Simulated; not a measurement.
Structure: NaOH (Cmcm) from a database of computed structures, at its r2SCAN+rVV10 minimum. Space group Cmcm (No. 63), orthorhombic; a = 3.367 Å, b = 10.852 Å, c = 3.356 Å in the conventional setting, 10.22 Å³ an atom. Around Na lie 5 O at 2.28–2.40 Å; around H lie 1 O at 0.96 Å; around O lie 1 H at 0.96 Å and 5 Na at 2.28–2.40 Å.

4 runs of the program on this cell differ in the functional (and in the settings that go with it). Levels are in eV from each run's valence top; v1 is the last filled band, c1 the first empty one.

Run A, mean stress +1.2 GPa (compression positive):
```tsv
point	v5	v3	v1	c1	c2	c3
Γ	-3.78	-0.29	0.00	4.91	10.69	11.03
Y	-4.54	-0.36	-0.05	6.14	8.60	12.21
C₀	-4.09	-1.36	-0.12	8.04	9.14	11.01
Z	-4.66	-1.78	-0.25	8.68	8.68	11.89
A₀	-4.59	-1.45	-1.08	10.43	10.43	10.70
T	-4.86	-1.46	-0.25	8.37	8.37	11.88
```

Run B, mean stress +1.1 GPa (compression positive):
```tsv
point	v5	v3	v1	c1	c2	c3
Γ	-3.78	-0.29	0.00	5.65	11.46	11.80
Y	-4.55	-0.37	-0.06	6.89	9.37	12.98
C₀	-4.10	-1.38	-0.13	8.80	9.90	11.78
Z	-4.67	-1.81	-0.26	9.45	9.45	12.65
A₀	-4.60	-1.47	-1.10	11.19	11.19	11.47
T	-4.88	-1.48	-0.26	9.13	9.13	12.66
```

Run C, mean stress +3.6 GPa (compression positive):
```tsv
point	v5	v3	v1	c1	c2	c3
Γ	-3.72	-0.26	0.00	3.19	8.83	9.09
Y	-4.47	-0.33	-0.03	4.37	6.76	10.32
C₀	-4.02	-1.29	-0.11	6.22	7.31	9.11
Z	-4.53	-1.73	-0.22	6.84	6.84	9.99
A₀	-4.47	-1.36	-1.02	8.67	8.67	8.73
T	-4.72	-1.41	-0.22	6.55	6.55	9.91
```

Run D, mean stress -0.8 GPa (compression positive):
```tsv
point	v5	v3	v1	c1	c2	c3
Γ	-3.79	-0.29	0.00	6.02	12.04	12.23
Y	-4.55	-0.37	-0.05	7.26	9.84	13.50
C₀	-4.10	-1.37	-0.13	9.15	10.30	12.26
Z	-4.70	-1.79	-0.26	9.83	9.83	13.12
A₀	-4.63	-1.47	-1.10	11.56	11.56	11.97
T	-4.90	-1.47	-0.26	9.51	9.51	13.16
```

Q: Match the runs to PBE, HSE06, PBE0, r2SCAN0.

A: A is HSE06, B is PBE0, C is PBE, D is r2SCAN0. In order of the gap: PBE 3.19, HSE06 4.91, PBE0 5.65, r2SCAN0 6.02 eV.

The values are computed, spin-unpolarised, and not measurements.

The program warns that its thresholds are loose for a hybrid's stress.

The meshes of the hybrids are coarse, so their gaps aren't converged to the digits shown.

Time and hardware: 6 timed runs behind this (inputs of 6 atoms) needed 3.1 to 42 s of wall time each (median 28 s), on 4 threads of AMD EPYC 7R43 (Zen 3). Among them: PBE band structure, 3.1 s; HSE06 single point, 28 s; PBE0 single point, 29 s; r2SCAN+rVV10 relaxation, 30 s; r2SCAN0 single point, 42 s. Launch command: `dft run input.yaml --threads 4 --pin off --max-ram 7372MiB --backend cpu --events-out ev --progress --plain --runs-dir out`. Each time covers all that its run computed. The hosts were shared with other jobs. The program was a development build.
